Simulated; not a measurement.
The system is MnAu.

```
CELL_PARAMETERS angstrom
3.20776 0.00000 0.00000
0.00000 3.20776 0.00000
0.00000 0.00000 3.20776
ATOMIC_POSITIONS crystal
Au 0.00000 0.00000 0.00000
Mn 0.50000 0.50000 0.50000
```

The cell comes from a database or a generator and needn't be the stable form of this composition.

Base run:

| Quantity | Value |
| --- | --- |
| Program | unnamed code |
| Functional | PBEsol |
| Potentials or basis | all-electron LAPW, scalar-relativistic |
| Cutoff | 252 eV |
| Density cutoff | 1008 eV |
| Basis error allowed | 0.001 eV/atom |
| k mesh | 8 × 8 × 8 |
| Occupations | fermi-dirac, width 0.05 eV |
| Spin | collinear spin, ferromagnetic start |
| Starting moments | [0.0, 4.0] μB |
| Hubbard terms | Au d U = 4 eV, Mn d U = 4 eV |

Its results: band gap on the k mesh none (metal or under the smearing width); pressure 7.0 GPa; net moment 4.70 μB per cell; site moments Au +0.06; Mn +4.53 μB.

**Question.** The run is repeated on the same cell with these changes: hubbard terms from Au d U = 4 eV, Mn d U = 4 eV to Au d U = 6 eV, Mn d U = 6 eV. What comes out?

**Answer.** Band gap on the k mesh none (metal or under the smearing width); pressure 11.1 GPa; net moment 4.77 μB per cell; site moments Au +0.02; Mn +4.63 μB.

Caveats: the magnetic state may not be the lowest; U is the effective U less J, on atomic orbitals that reach past the spheres; the U is typed as a test and isn't derived for this compound.

Not every run made on this cell is shown here.

Timing: two timed runs behind this (inputs of 2 atoms) took 24 s of wall time each, on 2 threads of Arm Neoverse V1. Launch command: `dft run input.yaml --threads 2 --pin off --max-ram 6144MiB --backend cpu --events-out ev --progress --plain --runs-dir out`. The hosts were shared with other jobs. The program was a development build.
